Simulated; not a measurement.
# What a change of settings does to a run on LaSb

The cell is the one relaxed in the Materials Project (mp-1065), not relaxed further here; entries there can be hypothetical. The listed cell was then made from it by scaling, straining or moving an atom.

First run: DFT, r2SCAN, all-electron LAPW, scalar-relativistic.

Command: `dft run input.yaml --threads 1 --pin off --max-ram 2048MiB --backend cpu --events-out ev --progress --plain --runs-dir out` The run took 35 s on 1 thread of Arm Neoverse V1 (shared host).

```yaml
crystal:
  lattice:
    - [0.0, 3.345542674, 3.345542674]
    - [3.345542674, 0.0, 3.345542674]
    - [3.345542674, 3.345542674, 0.0]
  atoms:
    - { symbol: La, position: [0.0, 0.0, 0.0] }
    - { symbol: Sb, position: [0.5, 0.5, 0.5] }
kpoints:
  mp_grid: { grid: [9, 9, 9] }
scf:
  occupations: { method: fermi_dirac, width: 0.05 }
hamiltonian:
  xc: r2scan
  pseudopotentials: { kind: all_electron, lapw: { basis_error: 0.00025 } }
output:
  forces: true
  stress: true
  eigenvalues: true
```

Result: converged; pressure -2.82 GPa; a gap of under 0.03 eV on the k mesh; 12 SCF iterations.

Spin–orbit coupling is left out, though it moves levels of the heavy atoms by tenths of an eV or more.

The input is then changed:

```diff
@@ -8,9 +8,9 @@
     - { symbol: Sb, position: [0.5, 0.5, 0.5] }
 kpoints:
-  mp_grid: { grid: [9, 9, 9] }
+  mp_grid: { grid: [6, 6, 6], shift: [0.5, 0.5, 0.5] }
 scf:
   occupations: { method: fermi_dirac, width: 0.05 }
 hamiltonian:
-  xc: r2scan
+  xc: pbe
   pseudopotentials: { kind: all_electron, lapw: { basis_error: 0.00025 } }
 output:
```

Problem. Predict the outcome of the changed run.

Solution. It converged; pressure -2.88 GPa; gap on the k mesh 0.29 eV (the mesh can miss the band edges); 7 SCF iterations.
